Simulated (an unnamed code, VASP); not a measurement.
One calculation of TiSi, two programs

Contents of INCAR:

```
PREC = Accurate
ENCUT = 600
EDIFF = 1E-6
ISMEAR = -1
SIGMA = 0.05
LREAL = False
LASPH = True
NELM = 80
ALGO = Normal
ISIF = 2
LWAVE = False
LCHARG = False
LMAXMIX = 4
GGA = PE
```

Contents of KPOINTS:

```
Automatic mesh
0
Gamma
  7 10 10
```

POSCAR

```
TiSi
1.0
    3.7989490000      0.0000000000      0.0000000000
    0.0000000000      1.8066970000      2.1394810000
    0.0000000000     -1.8066970000      2.1394810000
Ti Si
1 1
Direct
    0.0000000000      0.0448360000      0.0448360000
    0.5000000000      0.5566640000      0.5566640000
```

KPOINTS_OPT

```
path GXSRAZGYX1A1TY,ZT
20
line-mode
reciprocal
 0.0000000000  0.0000000000  0.0000000000  G
 0.0000000000  0.4282763720 -0.4282763720  X

 0.0000000000  0.4282763720 -0.4282763720  X
 0.0000000000  0.0000000000 -0.5000000000  S

 0.0000000000  0.0000000000 -0.5000000000  S
-0.5000000000  0.0000000000 -0.5000000000  R

-0.5000000000  0.0000000000 -0.5000000000  R
-0.5000000000  0.4282763720 -0.4282763720  A

-0.5000000000  0.4282763720 -0.4282763720  A
-0.5000000000  0.0000000000  0.0000000000  Z

-0.5000000000  0.0000000000  0.0000000000  Z
 0.0000000000  0.0000000000  0.0000000000  G

 0.0000000000  0.0000000000  0.0000000000  G
 0.0000000000 -0.5000000000 -0.5000000000  Y

 0.0000000000 -0.5000000000 -0.5000000000  Y
 0.0000000000 -0.4282763720 -0.5717236280  X1

 0.0000000000 -0.4282763720 -0.5717236280  X1
-0.5000000000 -0.4282763720 -0.5717236280  A1

-0.5000000000 -0.4282763720 -0.5717236280  A1
-0.5000000000 -0.5000000000 -0.5000000000  T

-0.5000000000 -0.5000000000 -0.5000000000  T
 0.0000000000 -0.5000000000 -0.5000000000  Y

-0.5000000000  0.0000000000  0.0000000000  Z
-0.5000000000 -0.5000000000 -0.5000000000  T
```

Contents of input.yaml:

```yaml
crystal:
  lattice:
    - [3.798949, 0.0, 0.0]
    - [0.0, 1.806697, 2.139481]
    - [0.0, -1.806697, 2.139481]
  atoms:
    - { symbol: Ti, position: [0.0, 0.044836, 0.044836] }
    - { symbol: Si, position: [0.5, 0.556664, 0.556664] }
hamiltonian:
  xc: pbe
  pseudopotentials: { kind: paw }
kpoints:
  mp_grid: { grid: [7, 10, 10] }
  band_path:
    path:
      - [[0.0, 0.0, 0.0], [0.0, 0.428276372, -0.428276372], [0.0, 0.0, -0.5], [-0.5, 0.0, -0.5], [-0.5, 0.428276372, -0.428276372], [-0.5, 0.0, 0.0], [0.0, 0.0, 0.0], [0.0, -0.5, -0.5], [0.0, -0.428276372, -0.571723628], [-0.5, -0.428276372, -0.571723628], [-0.5, -0.5, -0.5], [0.0, -0.5, -0.5]]
      - [[-0.5, 0.0, 0.0], [-0.5, -0.5, -0.5]]
    npoints: 14
scf:
  occupations: { method: fermi_dirac, width: 0.05 }
  n_extra_bands: 6
output:
  forces: true
  stress: true
  eigenvalues: true
  fatbands: true
  write_density: true
  write_potential: true
  elf: true
  volumetric_format: npy
```

The cell comes from a database or a generator and needn't be the stable form of this composition.

Alike in both runs: task band structure; functional PBE; k mesh 7 × 10 × 10; occupations fermi-dirac, width 0.05 eV; no spin polarisation.

```csv
,VASP,unnamed code
version,VASP 6.6.1,unnamed code
potentials or method,"VASP PAW PBE potentials, release 64 (Ti_sv, Si)",unnamed-code PAW
plane-wave cutoff (eV),600,420
valence electrons in the cell,16,16
```

VASP gave:

- gap on the k mesh at the Fermi level (eV): none
- pressure (GPa): -0.2
- largest component of the traceless stress (GPa): 1.06
- rms of the force components (eV/Å): 0.026

Task: What did the unnamed code give for the same quantities?

Result: gap on the k mesh at the Fermi level (eV): none; pressure (GPa): -0.1; largest component of the traceless stress (GPa): 1.03; rms of the force components (eV/Å): 0.026.

Atom by atom the forces differ by 0.000 eV/Å (rms over components). A gap of «none» marks a metal or a gap that the smearing closes. With one functional, cell and mesh, what is left measures potentials, basis and numerics.

Run times:

- unnamed code: 6.5 s of wall time on 2 threads of an Arm Neoverse V1, started by `dft run input.yaml --threads 2 --pin off --max-ram 5632MiB --backend cpu --events-out ev --progress --plain --runs-dir out`.

Each run was timed once on a host shared with other jobs, which can slow it. A time includes anything else that the run computed. The unnamed code was a development build. These times show the scale of the cost.
